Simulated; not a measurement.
Level of theory: DFT PBE, scalar-relativistic, plane waves, PAW.

Settings: cutoff 420 eV, Γ-centred mesh 8×8×8 on the computed 4-atom cell, Gaussian smearing of 0.02 eV; no spin polarisation.

```
Li Sb
1.0
     0.00000    3.45154    3.45154
     3.38595    0.06559    3.38595
     3.45154    3.45154    0.00000
Li Sb
3 1
Direct
  0.50000 0.50000 0.50000
  0.23133 0.30602 0.23133
  0.76867 0.69398 0.76867
  0.00000 0.00000 0.00000
```

(1) Is this geometry at equilibrium? Which atom feels the largest force?

(2) Give all forces and the stress.

## Answers

(1) It isn't. Atom 2 (Li) feels (-0.30, 0.30, -0.30) eV/Å, 0.515 eV/Å in size, and symmetry-related atoms feel the same size.

(2)
| atom | Fx | Fy | Fz |
| --- | --- | --- | --- |
| Li1 | 0.000 | 0.000 | 0.000 |
| Li2 | -0.298 | 0.298 | -0.298 |
| Li3 | 0.298 | -0.298 | 0.298 |
| Sb4 | 0.000 | 0.000 | 0.000 |
Stress (GPa, compression positive):
```
-2.61 -0.61  0.61
-0.61 -2.61 -0.61
 0.61 -0.61 -2.61
```

Cost: the PBE single point behind this (4 atoms in its input) took 3 s of wall time on one thread (processor not recorded). The program was a development build.
